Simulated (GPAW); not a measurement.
Crystal: PbO (Litharge).

```
CELL_PARAMETERS angstrom
3.99000 0.00000 0.00000
0.00000 3.99000 0.00000
0.00000 0.00000 5.01000
ATOMIC_POSITIONS crystal
Pb 0.50000 0.00000 0.76000
Pb 0.00000 0.50000 0.24000
O 0.50000 0.50000 0.00000
O 0.00000 0.00000 0.00000
```

Base run:

| Item | Value |
| --- | --- |
| Program | GPAW 26.7.0 |
| Functional | vdW-DF |
| Potentials or basis | GPAW PAW data sets (gpaw-data 1.2.1) |
| Cutoff | 800 eV |
| Basis | pw |
| k mesh | 4 × 4 × 4 |
| Occupations | fermi-dirac, width 0.05 eV |
| Spin | spin-orbit coupling, no magnetisation |

Its results: band gap on the k mesh 1.17 eV, indirect (least direct gap 2.17 eV); largest force 0.413 eV/Å.

Question: The run is repeated on the same cell with these changes: functional from vdW-DF to RPBE; potentials or basis from GPAW PAW data sets (gpaw-data 1.2.1) to the program's PAW data sets (release 1.2.1) made for this functional. What comes out?

Answer: Band gap on the k mesh 1.11 eV, indirect (least direct gap 2.12 eV); largest force 0.078 eV/Å.

Caveats: spin-orbit coupling was added after a scalar SCF, so levels and gaps hold it while energy, forces, pressure and moments don't; this program's spin-orbit splittings come out too wide for heavy elements; the PAW data sets were made with another functional, which shifts forces and pressure a little (some runs).

Not every run made on this cell is shown here.

Wall-clock times with 4 atoms in the input: RPBE band structure, 90 s on one thread of AMD EPYC 9R45 (Zen 5); vdW-DF band structure, 3.9 min on one thread of Arm Neoverse V1. This isn't a like-for-like benchmark. The hosts were shared, so the times are rough.
